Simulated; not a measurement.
Crystal: VO2.

```
V O
1.0
     2.51207   -1.53360    0.00000
     2.51207    1.53360    0.00000
    -1.55291    0.00000    4.80323
V O
1 2
Cartesian
  0.0000 0.0000 0.0000
  0.0740 0.0000 3.8374
  3.3972 0.0000 0.9658
```

The cell comes from a database or a generator and needn't be the stable form of this composition.

| Item | Value |
| --- | --- |
| Program | unnamed code |
| Task | relaxation of cell and atoms |
| Functional | PBEsol |
| Dispersion | D3(BJ) |
| Potentials or basis | built-in PAW |
| Cutoff | 420 eV (not typed: the program's choice for these potentials) |
| k mesh | 10 × 10 × 6 |
| Occupations | fermi-dirac, width 0.05 eV |
| Spin | collinear spin, ferromagnetic start |
| Starting moments | [2.0, 0.0, 0.0] μB |

At the start: volume 12.34 Å³/atom.

Q: Where does the relaxation end?

A: It ends after 11 steps and the volume is 10.32 Å³/atom (-16.4 %); space group R-3m (No. 166, to 0.05 Å); moment 1.00 μB per cell.

Step by step:
```csv
step,energy change (eV),largest force (eV/Å),volume (Å³)
1,0.0000,0.7935,37.01
2,-0.2168,0.5157,33.00
3,-0.2820,0.2683,29.89
4,-0.2918,0.1706,31.68
5,-0.2950,0.0465,31.52
6,-0.2957,0.0015,31.46
7,-0.2842,0.0016,31.46
8,-0.2876,0.0013,31.03
9,-0.2855,0.0011,31.03
10,-0.2860,0.0006,30.95
11,-0.2856,0.0007,30.95
```

Final structure:
```xyz
3
Lattice="2.4557 -1.4179 -0.0295 2.4557 1.4179 -0.0295 -1.5744 0.0000 4.4636" Properties=species:S:1:pos:R:3 pbc="T T T"
V     0.0000    0.0000    0.0000
O     0.0507    0.0000    3.4484
O     3.2863    0.0000    0.9562
```

Caveat: the volume moved by over 15 %; the plane-wave basis is chosen anew once the cell has moved, so the energies of steps on either side of that aren't comparable; the pressure holds a Pulay correction of +0.9 GPa for the finite cutoff; the PAW data sets come from PBE, with cores solved anew for the run's functional, which leaves a small shift of forces and pressure.

Timing: the PBEsol+D3(BJ) cell relaxation behind this (3 atoms in its input) took 2.2 min (wall time) on 2 threads of Intel Xeon at 2.5 GHz (Skylake/Cascade Lake), with a peak memory of 0.5 GiB. Launch command: `dft run input.yaml --threads 2 --pin off --max-ram 5632MiB --backend cpu --events-out ev --progress --plain --runs-dir out`. The host was shared, and the program was a development build.
